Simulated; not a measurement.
Cd2SeS under changes of volume

One of the cells (28.023 Å³/atom); the others are scaled copies at fixed shape and fractional positions:

```
CELL_PARAMETERS angstrom
4.29765 0.00000 0.00000
-2.14883 3.72188 0.00000
0.00000 0.00000 7.00787
ATOMIC_POSITIONS crystal
Cd 0.33333 0.66667 0.00964
Cd 0.00000 0.00000 0.49023
Se 0.33333 0.66667 0.62575
S 0.00000 0.00000 0.12238
```

The cell comes from a database or a generator and needn't be the stable form of this composition.

```yaml
Program: an electronic-structure code
Functional: LDA
Potentials_or_basis: built-in PAW
Cutoff: "420 eV (not typed: the program's choice for these potentials)"
k_mesh: 7 × 7 × 4
Occupations: fermi-dirac, width 0.05 eV
Spin: no spin polarisation
```

```tsv
volume (Å³/atom)	energy over the lowest point (meV/atom)	pressure (GPa)	gap on the mesh (eV)	largest force (eV/Å)
26.342	0.00	-2.0	0.55	0.046
26.902	8.86	-3.1	0.50	0.036
27.463	21.21	-4.0	0.46	0.027
28.023	36.64	-4.8	0.41	0.023
28.584	54.78	-5.5	0.37	0.035
29.144	?	?	?	?
29.705	97.95	-6.7	0.29	0.059
```

What does the run at 29.144 Å³/atom give?

Energy over the lowest point 75.32 meV/atom; pressure -6.2 GPa; gap on the mesh 0.33 eV; largest force 0.047 eV/Å.

Worked out: A Birch-Murnaghan fit of order 3 (a polynomial in V^(-2/3)) to the other rows has no minimum within the range. It gives 75.30 meV/atom at 29.144 Å³/atom, against the run's 75.32, and -dE/dV = -6.2 GPa, against -6.2. A straight line through the other rows of the gap, of slope -2.16 eV per unit of ln V (its deformation potential), gives 0.33 eV, against the run's 0.33.

Energies are extrapolated to zero smearing.

Caveats: odd divisions of the mesh miss points on the zone boundary, where band edges often lie, so the gap on the mesh can be too wide; the PAW data sets come from PBE, with cores solved anew for the run's functional, which leaves a small shift of forces and pressure.

Spin-orbit coupling on Cd, Se is left out.

Time and hardware: 7 timed runs behind this (LDA single point; inputs of 4 atoms) took 5.5 to 9.7 s of wall time each (median 5.9 s), on 2 threads of Arm Neoverse V1. Launch command: `dft run input.yaml --threads 2 --pin off --max-ram 5632MiB --backend cpu --events-out ev --progress --plain --runs-dir out`. The hosts were shared with other jobs. The program was a development build.
